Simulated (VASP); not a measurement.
A calculation with VASP 6.6.1 of AgO (native input, structure from a POSCAR):

The input INCAR:

```
  PREC = Accurate
  ENCUT = 500
  EDIFF = 1E-6
  ISMEAR = 0
  SIGMA = 0.05
  LREAL = F
  LASPH = T
  NELM = 60
  ALGO = Normal
  ISIF = 2
  LWAVE = F
  LCHARG = F
  GGA = RP
  NBANDS = 16
```

KPOINTS

```
Automatic mesh
0
Gamma
  10 10 10
```

The input POSCAR:

```
AgO
1.0
    0.0000000000      2.4080000000      2.4080000000
    2.4080000000      0.0000000000      2.4080000000
    2.4080000000      2.4080000000      0.0000000000
Ag O
1 1
Cartesian
    0.0000000000      0.0000000000      0.0000000000
    3.6120000000      3.6120000000      3.6120000000
```

Potentials or basis: VASP PAW PBE potentials, release 64 (Ag, O).

The run is started by

```console
$ cat potpaw_PBE.64/Ag/POTCAR potpaw_PBE.64/O/POTCAR > POTCAR
$ mpirun -np 1 vasp_std > vasp.out
```

Question: Write the same calculation in another form: ASE script, structure typed inline.

Answer: As run:

File run.py:

```python
from ase import Atoms
from ase.calculators.vasp import Vasp
from ase.dft.bandgap import bandgap

atoms = Atoms(
    ['Ag', 'O'],
    cell=[[0.0, 2.408, 2.408], [2.408, 0.0, 2.408], [2.408, 2.408, 0.0]],
    scaled_positions=[[0.0, 0.0, 0.0], [0.75, 0.75, 0.75]],
    pbc=True,
)
calc = Vasp(
    directory='calc',
    xc='rpbe',
    pp='PBE',
    setups='minimal',
    prec='Accurate',
    encut=500,
    ediff=1e-07,
    ismear=0,
    sigma=0.05,
    lreal=False,
    lasph=True,
    nelm=80,
    algo='Normal',
    isif=2,
    lwave=False,
    lcharg=False,
    kpts=[10, 10, 10],
    gamma=True,
)
atoms.calc = calc

print('energy (eV):', atoms.get_potential_energy())
print('free energy (eV):', atoms.get_potential_energy(force_consistent=True))
print('forces (eV/A):')
print(atoms.get_forces())
print('stress (eV/A^3, Voigt):', atoms.get_stress())
print('Fermi level (eV):', calc.get_fermi_level())
gap, top, bottom = bandgap(calc)
print('band gap (eV):', gap, 'from (spin, k, band)', top, 'to', bottom)
```

Potentials or basis: VASP PAW PBE potentials, release 64 (Ag, O).

Command:

```sh
$ python run.py
```

Both were run:

|  | native input, structure from a POSCAR | ASE script, structure typed inline |
| --- | --- | --- |
| Pressure | 22.4 GPa | 22.4 GPa |
| Band gap on the k mesh | none (metal or under the smearing width) | none (metal or under the smearing width) |

Keys that steer only the numerical path or the files written may differ.

Caveat: so large a pressure means that the cell lies far from this level's equilibrium, or that cutoff or potentials fall short; the potentials were made for another functional, which shifts forces and pressure; an odd number of electrons without spin polarisation forces a metal; a magnetic or distorted state may lie lower.

Time and hardware: of two timed runs behind this (RPBE single point; inputs of 2 atoms), the shorter took 20 s of wall time and the longer 27 s, on one MPI rank of Intel Xeon Platinum 8488C (Sapphire Rapids). The hosts were shared with other jobs.
